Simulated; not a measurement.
**Calculated gradients around a point defect for PbS with Cd replacing Pb**

Defect: Cd replacing Pb, neutral cell, 54 atoms; a supercell of PbS (rock salt type, Fm-3m) built from a COD entry, with the ions relaxed around the defect (PBE).

Space group Fm-3m (No. 225); a = 17.7945 Å.

```csv
site,Wyckoff,site symmetry,x,y,z
Cd,4a,m-3m,0.0000,0.0000,0.0000
Pb2,48h,m.m2,0.1657,0.1657,0.0000
Pb5,32f,.3m,0.3334,0.1666,0.1666
Pb15,24e,4m.m,0.5000,0.5000,0.3320
S28,32f,.3m,0.1666,0.1666,0.1666
S30,24e,4m.m,0.5000,0.5000,0.1583
S32,48i,m.m2,0.5000,0.3337,0.3337
S41,4b,m-3m,0.5000,0.5000,0.5000
```

One atom of each set is listed; the run and its k-mesh use a cell of 54 atoms with edges of 12.58, 12.58, 12.58 Å.

Method: Kohn–Sham DFT, PBE, plane waves and PAW, scalar-relativistic, 420 eV cutoff, Γ-centred 2×2×2 k-points, Fermi–Dirac smearing 0.01 eV.

C_Q = eQV_zz/h, which is 24.18 MHz for Q = 1 b and V_zz = 10²¹ V/m²; η = (V_xx − V_yy)/V_zz.

Moments used: Q(33S) = -69.40 mb. A dash for C_Q marks nuclei without such a moment.

**Question.** List the sites by distance from the defect with their parameters.

**Answer.** The run is not spin-polarised.

```tsv
site	atoms alike	distance (Å)	to the next image (Å)	V_zz (10²¹ V/m²)	η	C_Q (MHz)
Cd	1	0.00	12.58	0.00	–	–
S30	6	2.82	10.78	0.53	0.00	-0.894
Pb2	12	4.17	8.41	1.01	0.06	–
S28	8	5.13	8.90	0.14	0.00	-0.243
Pb15	6	5.91	9.39	8.19	0.00	–
S32	12	6.63	6.63	0.30	0.88	-0.502
Pb5	8	7.26	7.26	-0.073	0.00	–
S41	1	8.90	8.90	0.00	–	0
```

In the pure host every site is cubic and has no gradient, so all of these come from the defect and its images.

The impurity has 6 S at 2.82 Å.

The defect repeats with the cell of 54 atoms, so it feels its images. S32, Pb5 and S41 lie about as near to a second image as to the first, so V_zz and η there (zeros too) aren't those beside a lone defect. The relaxation keeps the site symmetry m-3m of the start, so the impurity can't leave its site; a start off the site could end lower. Spin–orbit coupling is left out, which by the program's warning shifts gradients at and beside heavy atoms such as Pb by some per cent, and by up to a factor of two. With a gap of 0.5 eV on this mesh, small gradients can still move by 0.1 × 10²¹ V/m² or more as the k-mesh gets denser. Where η is near 1 the sign of V_zz means little.

A run of the calculation behind this (54 atoms in its input) took 3 min (wall time) on 4 threads of Arm Neoverse V1, with a peak memory of 6.9 GiB. The command was `dft run input.yaml --threads 4 --pin off --max-ram 8192MiB --backend cpu --events-out ev --progress --plain --runs-dir out`. The machine was shared, so the time is rough. The program was a development build.
